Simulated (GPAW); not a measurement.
Crystal: W.

```xyz
1
Lattice="0.0000 2.0300 2.0300 2.0300 0.0000 2.0300 2.0300 2.0300 0.0000" Properties=species:S:1:pos:R:3 pbc="T T T"
W     0.0000    0.0000    0.0000
```

This isn't the form of W at room conditions, which is bcc.

```yaml
Program: GPAW 26.7.0
Task: relaxation of cell and atoms
Functional: PBEsol
Potentials_or_basis: PAW data sets generated in the run's folder for this functional
Cutoff: 600 eV
Basis: pw
k_mesh: 11 × 11 × 11
Occupations: fermi-dirac, width 0.05 eV
Spin: no spin polarisation
```

At the start: pressure -13.1 GPa; volume 16.73 Å³/atom.

**Question.** Where does the relaxation end?

**Answer.** Over 4 steps the energy falls by 32.1 meV/atom and the volume is 15.98 Å³/atom (-4.5 %); space group Fm-3m (No. 225, to 0.05 Å).

Step by step:
| step | energy change (eV) | largest force (eV/Å) | pressure (GPa) | volume (Å³) |
| --- | --- | --- | --- | --- |
| 1 | 0.0000 | 0.0000 | -13.06 | 16.73 |
| 2 | -0.0297 | 0.0000 | 4.00 | 15.78 |
| 3 | -0.0321 | 0.0000 | -0.21 | 15.99 |
| 4 | -0.0321 | 0.0000 | 0.00 | 15.98 |

Final structure:
```cif
data_structure
_symmetry_space_group_name_H-M 'P 1'
_symmetry_Int_Tables_number 1
_cell_length_a 2.8272
_cell_length_b 2.8272
_cell_length_c 2.8272
_cell_angle_alpha 60.000
_cell_angle_beta 60.000
_cell_angle_gamma 60.000
_cell_volume 15.98
loop_
_atom_site_label
_atom_site_type_symbol
_atom_site_fract_x
_atom_site_fract_y
_atom_site_fract_z
_atom_site_occupancy
W1 W 0.00000 0.00000 0.00000 1
```

Caveat: the real-space grid changes only in steps as the cell moves.

The PBEsol cell relaxation behind this needed 28 s of wall time on one thread of Arm Neoverse V2. The host was shared with other jobs.
